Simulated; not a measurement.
LiHS squeezed and stretched

A database entry relaxed whole under r2SCAN (Ama2):

```
Li H S
1.0
     6.11033    0.00000    0.00000
     0.00000    2.79987    2.75386
     0.00000   -2.79987    2.75386
Li H S
2 2 2
Direct
  0.50000 0.50131 0.50131
  0.00000 0.50131 0.50131
  0.25000 0.13039 0.98933
  0.75000 0.98933 0.13039
  0.75000 0.99907 0.47259
  0.25000 0.47259 0.99907
```

The cell was scaled uniformly, its shape held, and the atoms relaxed at each volume with plane-wave PAW DFT (r2SCAN, 500 eV, 6×8×8 Γ-centred mesh, fermi-dirac occupations of width 0.020 eV; no spin, no spin-orbit coupling). One row is withheld.

| volume (Å³/atom) | energy over the lowest (meV/atom) | pressure (GPa) | gap over mesh and path (eV) |
| --- | --- | --- | --- |
| 14.762 | 4.6 | 1.63 | 3.889 |
| 15.076 | 2.0 | 1.04 | 3.913 |
| 15.390 | 0.5 | 0.50 | 3.932 |
| 15.704 | 0.0 | 0.01 | 3.948 |
| 16.019 | 0.4 | -0.42 | 3.961 |
| 16.333 | ? | ? | ? |
| 16.647 | 3.6 | -1.17 | 3.976 |

**Question.** Fit the pressures of the other rows to the third-order Birch-Murnaghan form.

**Answer.** With f = [(V₀/V)^(2/3) − 1]/2 and P = 3B₀f(1 + 2f)^(5/2)[1 + 3(B₀′ − 4)f/2], least squares gives V₀ = 15.71 Å³ an atom, B₀ = 22.9 GPa and B₀′ = 4.2; the rows miss the fit by less than 0.01 GPa. The slope of the energies differs from these pressures by less than 0.05 GPa.

**Question.** How does the gap move with volume?

**Answer.** A parabola in ln(V/V₀) through the other rows has the slope dE_g/d ln V = +0.7 eV at V₀, so by B₀ the gap moves by -31 meV a GPa at this fixed shape: it narrows under pressure.

**Question.** What does the withheld row hold?

**Answer.** The fit gives -0.82 GPa at 16.333 Å³; the run gave -0.81 GPa and 1.6 meV an atom. Its gap is 3.970 eV, against 3.970 eV from the parabola.

Caveats: the shape of the cell was held, so B₀ is an upper bound where the axes differ in stiffness; 0 K, fixed nuclei; the symmetry was kept, and this need not be the phase that is stable at 0 K; one mesh for all volumes; r2SCAN gaps lie as a rule under measured ones; the slope of the gap can be off by tens of per cent, more where shallow d levels or spin-orbit coupling act on the edges; pressure is positive in compression.

Timing: 8 timed runs behind this (inputs of 6 atoms) took 14 to 24 s of wall time each (median 22 s), on 2 threads of AMD EPYC 9R45 (Zen 5). Launch command: `dft run input.yaml --threads 2 --pin off --max-ram 5632MiB --backend cpu --events-out ev --progress --plain --runs-dir out`. The hosts were shared with other jobs. The program was a development build.
